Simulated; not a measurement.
Crystal: YbSi.

```
CELL_PARAMETERS angstrom
2.27035 -5.30911 0.00000
2.27035 5.30911 0.00000
0.00000 0.00000 3.88198
ATOMIC_POSITIONS crystal
Yb 0.86174 0.13826 0.75000
Yb 0.13826 0.86174 0.25000
Si 0.56935 0.43065 0.75000
Si 0.43065 0.56935 0.25000
```

The cell comes from a database or a generator and needn't be the stable form of this composition.

```yaml
Program: an electronic-structure code
Task: single point
Functional: PBE
Potentials_or_basis: built-in PAW
Cutoff: "420 eV (not typed: the program's choice for these potentials)"
k_mesh: 7 × 7 × 7
Occupations: fermi-dirac, width 0.05 eV
Spin: collinear spin, ferromagnetic start
Starting_moments: "[1.0, 1.0, 0.0, 0.0] μB"
```

On this cell: pressure -3.1 GPa; largest force 0.353 eV/Å; net moment 0.00 μB per cell; band gap on the k mesh none (metal or under the smearing width).

The same run follows on a disturbed copy (atoms moved at random, drawn with an rms of 0.05 Å):

```
Yb Si
1.0
     2.27035   -5.30911    0.00000
     2.27035    5.30911    0.00000
     0.00000    0.00000    3.88198
Yb Si
2 2
Direct
  0.87391 0.15505 0.74988
  0.13665 0.86859 0.24888
  0.56775 0.42605 0.75024
  0.42938 0.56751 0.24237
```

Problem. What does the disturbed cell give?

Solution. The energy (extrapolated to zero smearing) moves by +4.6 meV/atom; pressure -3.0 GPa; largest force 0.511 eV/Å; net moment 0.00 μB per cell; band gap on the k mesh none (metal or under the smearing width).

Forces on the atoms (eV/Å):
```
Yb  -0.298  0.041 -0.067
Yb  -0.059 -0.245  0.005
Si   0.141 -0.192 -0.179
Si   0.215  0.397  0.241
```

Stress tensor (GPa, compression positive):
```
-4.51 -0.15  0.05
-0.15 -1.95  0.33
 0.05  0.33 -2.44
```

Caveats: spin-orbit coupling is left out, which moves the levels of the heavy elements; without U or exact exchange the f levels are misplaced, which can close gaps and shift moments and volumes; the starting moments weren't kept.

Of two timed runs behind this (PBE single point; inputs of 4 atoms), the shorter needed 17 s of wall time and the longer 93 s, on 2 threads of AMD EPYC 7B13 (Zen 3). Launch command: `dft run input.yaml --threads 2 --pin off --max-ram 5120MiB --backend cpu --events-out ev --progress --plain --runs-dir out`. The hosts were shared, so the times are rough. The program was a development build.
